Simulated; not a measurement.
Take a crystal in which Pt has been replaced by Os on all its sites, with the cell rescaled by a rough guess (in some cases also distorted within its space group) and nothing relaxed:

```xyz
2
Lattice="3.2253 0.0000 0.0000 0.0000 3.2253 0.0000 0.0000 0.0000 3.2253" Properties=species:S:1:pos:R:3 pbc="T T T"
Ti    1.6127    1.6127    1.6127
Os    0.0000    0.0000    0.0000
```

All numbers below come from DFT PBEsol, scalar-relativistic, plane waves, PAW.

Cutoff 420 eV; k points 14×14×14 on the computed 2-atom cell (Γ-centred); Gaussian smearing, width 0.10 eV; no spin polarisation.

(1) Will this cell want to expand or contract, and how hard?

(2) Is it a metal on this mesh?

(3) What is its energy against the elements in their standard states?

Spin-orbit coupling is left out, which matters for the bands of heavy elements.

Results:

(1) The pressure is -29.6 GPa (positive in compression), so the cell would contract.

(2) Yes, a band crosses the Fermi level.

(3) -0.447 eV/atom at this unrelaxed geometry, with the elements in the same functional.

Time and hardware: 3 timed runs behind this (inputs of 2 atoms) needed 3.2 to 6.3 s of wall time each, on 1 to 4 threads (processor not recorded). Among them: PBEsol single point, 6.3 s on one thread. The program was a development build.
